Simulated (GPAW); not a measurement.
Al2O3 and the effect of the functional

```cif
data_structure
_symmetry_space_group_name_H-M 'P 1'
_symmetry_Int_Tables_number 1
_cell_length_a 5.2524
_cell_length_b 5.2524
_cell_length_c 5.2524
_cell_angle_alpha 54.349
_cell_angle_beta 54.349
_cell_angle_gamma 54.349
_cell_volume 88.96
loop_
_atom_site_label
_atom_site_type_symbol
_atom_site_fract_x
_atom_site_fract_y
_atom_site_fract_z
_atom_site_occupancy
Al1 Al 0.69320 0.69320 0.69320 1
Al2 Al 0.30680 0.30680 0.30680 1
Al3 Al 0.50000 0.50000 0.50000 1
Al4 Al 0.00000 0.00000 0.00000 1
O1 O 0.10797 0.39604 0.72036 1
O2 O 0.27964 0.89203 0.60396 1
O3 O 0.60396 0.27964 0.89203 1
O4 O 0.39604 0.72036 0.10797 1
O5 O 0.72036 0.10797 0.39604 1
O6 O 0.89203 0.60396 0.27964 1
```

Measurements of this composition are mostly on another form, of space group No. 167.

Kept alike: task band structure; k mesh 5 × 5 × 5; occupations fermi-dirac, width 0.05 eV; no spin polarisation. Program: GPAW, potentials by row: the program's PAW data sets (release 1.2.1) made for this functional (LDA); PAW data sets generated for this functional (PBEsol); GPAW PAW data sets (gpaw-data 1.2.1) (r2SCAN), cutoff 800 eV. The mesh is that of the run's cell of 10 atoms. No spin-orbit coupling.

```csv
functional,band gap (eV),pressure (GPa)
LDA,5.985,-1.42
PBEsol,5.962,5.28
r2SCAN,6.965,3.02
```

Pressure is positive in compression; the values hold the error of the finite cutoff, so their zero can differ a little from the energy's minimum. Gaps are the smaller of the mesh's and the band path's.

The band gap runs from 5.962 (PBEsol) to 6.965 eV (r2SCAN). The pressure runs from -1.42 (LDA) to 5.28 GPa (PBEsol). A positive pressure means that the functional's own cell is larger than the one given, a negative one that it is smaller.

LDA and PBEsol give almost the same gap, while r2SCAN opens it by about an electronvolt. The wide gap itself reflects strongly polar Al–O bonding: the filled states are mainly O 2p, and the empty states at the conduction edge have mostly cation s and antibonding O character. All three gaps lie well below the measured gap of corundum. Much of that shortfall probably comes from the derivative discontinuity missing from semilocal Kohn–Sham gaps, part of which r2SCAN may recover through its orbital dependence.

The gap does not follow the pressure, since r2SCAN has the widest gap but an intermediate pressure. The negative LDA value fits that functional's usual overbinding. Because compression normally widens the gap of alumina, relaxing each cell would probably raise the LDA value and lower the PBEsol one, so their near agreement belongs to the shared geometry. The larger r2SCAN gap should survive such relaxation, as the stresses are small for so stiff an oxide. The stability of this polymorph relative to corundum remains open.

Wall time of the runs with 10 atoms in the input: LDA band structure, 12 min; PBEsol band structure, 12 min; r2SCAN band structure, 37 min. They ran on one thread of Intel Xeon at 2.7 GHz. Each time covers all that its run computed. The hosts were shared with other jobs.
